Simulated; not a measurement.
## Y on a Zr site in ZrO2

All numbers are calculated (PBEsol, collinear spin where a state has unpaired electrons to hold, no spin-orbit coupling; PAW set soft_2, 420 eV, k-mesh 2×2×2 shifted by half a step), not measured.

The relaxed host crystal (Kohn–Sham gap 3.59 eV over the whole zone):

```xyz
12
Lattice="5.1282 0.0000 -0.0074 0.0000 5.2113 0.0000 -0.8770 0.0000 5.2223" Properties=species:S:1:pos:R:3 pbc="T T T"
Zr    3.0133    4.9859    4.1235
Zr    3.4519    2.8310    1.5123
Zr    0.7993    2.3803    3.7026
Zr    1.2378    0.2254    1.0914
O    -0.3787    0.8517    4.3928
O     0.0598    1.7539    1.7816
O     2.8098    1.3431    0.1022
O     1.8799    3.9487    2.5016
O     2.3713    1.2625    2.7133
O     1.4414    3.8682    5.1128
O     4.1914    3.4573    3.4333
O     4.6299    4.3596    0.8222
```

Supercell of 24 atoms, rows of the matrix [[1,0,1],[-1,1,0],[-1,-1,0]] times the cell vectors; Y on a Zr site at (0.723, 0.957, 0.791) in fractions of the cell above. Atoms are relaxed at the host's cell; charged cells sit in a uniform background. The cell loses 1 of its 8 Zr, so this is a heavily doped crystal.

The defect was relaxed in the charges 0, -1. Distances from the Y atom (Å), by shell of the perfect crystal:

| shell | perfect crystal | state A | state B |
| --- | --- | --- | --- |
| 2 O | 2.05 | 2.17 | 2.17 |
| 3 O | 2.16 (2.15 to 2.17) | 2.26 (2.23 to 2.29) | 2.26 (2.23 to 2.28) |
| 2 O | 2.24 (2.23 to 2.25) | 2.31 | 2.31 (2.29 to 2.32) |

| state | moment of the cell (μB) | moment on Y (μB) | gap of the cell on the mesh (eV) | carriers |
| --- | --- | --- | --- | --- |
| A | 0.00 | 0.00 | 3.98 | none in the bands |
| B | 0.50 | 0.00 | 0.00 | in a band of the host or near its edge |

On this mesh the host's own supercell has a gap of 3.87 eV.

Which state has which charge?

A has charge -1; B has charge 0.

At charge 0 a carrier lies in a band of the host or at its edge (levels aligned by the semicore states), so it isn't shown to be bound to the defect (semilocal functionals spread carriers too far and can miss a bound one), and no level is taken from that state.

Which charge does the defect take as the Fermi level crosses the gap?

No transition between neighbouring charges can be given. Lowest charge for a Fermi level at mid gap: -1, at the conduction band bottom: -1 (among the charges 0, -1). With the Fermi level at the valence band top the state -1 costs 2.41 eV, and 0.62 eV with the Fermi level at mid gap, which lies 1.79 eV above the valence band top; atoms are taken from and to the elements' standard states.

No formation energy is given for the neutral state, since the neutral cell holds a carrier in a band.

Caveats: semilocal functionals make gaps too small, which shifts levels too; small supercell, so energies and levels can be off by tenths of an eV; only one start was made, so other minima are possible.

Time and hardware: 6 of the runs behind this took 1.1 to 61 s of wall time each (median 12 s), on 8 threads of Intel Xeon Platinum 8581C (Emerald Rapids). Of these: PBEsol single point (24 atoms), 1.1 s; PBEsol cell relaxation (12 atoms), 13 s; PBEsol relaxation (2 runs, 24 atoms), 10 to 34 s each; PBEsol phonon run, 61 s. Launch command: `dft run input.yaml --threads 8 --pin off --max-ram 16384MiB --backend cpu --events-out ev --progress --plain --runs-dir out`. Each time covers all that its run computed. The machines were shared, and the program was a development build.
